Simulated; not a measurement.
The system is MgSe.

```
Se Mg
1.0
     0.00000    2.72550    2.72550
     2.72550    0.00000    2.72550
     2.72550    2.72550    0.00000
Se Mg
1 1
Direct
  0.50000 0.50000 0.50000
  0.00000 0.00000 0.00000
```

| Item | Value |
| --- | --- |
| Program | unnamed code |
| Task | relaxation of cell and atoms |
| Functional | B3LYP |
| Potentials or basis | built-in PAW |
| Cutoff | 420 eV (not typed: the program's choice for these potentials) |
| k mesh | 4 × 4 × 4 |
| Occupations | fermi-dirac, width 0.05 eV |
| Spin | no spin polarisation |

At the start: volume 20.25 Å³/atom.

**Question.** How do energy, volume and symmetry change on relaxing?

**Answer.** It ends after 4 steps and the volume is 21.22 Å³/atom (+4.8 %); space group Fm-3m (No. 225, to 0.05 Å).

Step by step:
| step | energy change (eV) | largest force (eV/Å) | volume (Å³) |
| --- | --- | --- | --- |
| 1 | 0.0000 | 0.0000 | 40.49 |
| 2 | -0.0163 | 0.0000 | 42.89 |
| 3 | -0.0174 | 0.0000 | 42.44 |
| 4 | -0.0177 | 0.0000 | 42.44 |

Final structure:
```
CELL_PARAMETERS angstrom
0.00000 2.76844 2.76844
2.76844 0.00000 2.76844
2.76844 2.76844 0.00000
ATOMIC_POSITIONS crystal
Se 0.50000 0.50000 0.50000
Mg 0.00000 0.00000 0.00000
```

Caveat: the k mesh is coarse (spacing up to 0.50 Å⁻¹), so the values aren't converged, least of all with exact exchange; the plane-wave basis is chosen anew once the cell has moved, so the energies of steps on either side of that aren't comparable; the PAW data sets come from PBE, with cores solved anew for the run's functional, which leaves a small shift of forces and pressure.

Cost: the B3LYP cell relaxation behind this (2 atoms in its input) took 54 s on one NVIDIA H100 GPU, with 2 threads of AMD EPYC 7R13 (Zen 3). The host was shared with other jobs. The program was a development build.
